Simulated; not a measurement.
A (001) slab of B$_{2}$W (P6/mmm (No. 191)), 8 planes, outer planes W (top) and B (bottom), with 12 atoms (B8W4) in a surface cell of A = 7.827 Å², as cut from the bulk:

```xyz
12
Lattice="3.0064 0.0000 0.0000 -1.5032 2.6036 0.0000 0.0000 0.0000 26.7301" Properties=species:S:1:pos:R:3 pbc="T T T"
B     0.0000    1.7357    7.5000
B     1.5032    0.8679    7.5000
W     0.0000    0.0000    9.1757
B     0.0000    1.7357   10.8515
B     1.5032    0.8679   10.8515
W     0.0000    0.0000   12.5272
B     0.0000    1.7357   14.2029
B     1.5032    0.8679   14.2029
W     0.0000    0.0000   15.8787
B     0.0000    1.7357   17.5544
B     1.5032    0.8679   17.5544
W     0.0000    0.0000   19.2301
```

Method: DFT r2SCAN, scalar-relativistic, plane waves, PAW. Cutoff 500 eV; k points 12×12×1 on the computed 12-atom cell (Γ-centred); Gaussian smearing, width 0.10 eV; no spin polarisation. The cell repeats along c with a dipole correction in the vacuum.

Against the same 12 atoms in the bulk, the slab as cut lies 2.120 eV higher and the relaxed slab 1.772 eV higher.

Question: Work out the surface energy before and after relaxation.

Answer: The slab has two faces, so γ = (E_slab − N·E_bulk)/(2A), the mean of both. As cut: 2.120/(2 × 7.827) = 0.1354 eV/Å², and 1 eV/Å² = 16.02 J/m², so γ = 2.17 J/m². Relaxed: 1.772/(2 × 7.827) = 0.1132 eV/Å² = 1.81 J/m². Relaxation recovers 16 % of the cost of cutting.

Question: What is the ideal work of this cut, per area?

Answer: Griffith's ideal work is 2γ: 4.34 J/m² if the new faces stay rigid, 3.63 J/m² if they relax. One thickness was run, 8 planes, so γ can still shift with it.

Wall time of the runs, where recorded: r2SCAN single point (2 runs, 3 to 12 atoms), 4.5 to 43 s each; r2SCAN cell relaxation (3 atoms), 2.5 min; r2SCAN relaxation (12 atoms), 5.3 min. They ran on one thread of Intel Xeon Platinum 8488C (Sapphire Rapids) or Intel Xeon at 2.5 GHz (Skylake/Cascade Lake), where recorded. The times give a sense of scale, and aren't a controlled comparison. Some hosts were shared, so the times are rough. The program was a development build.
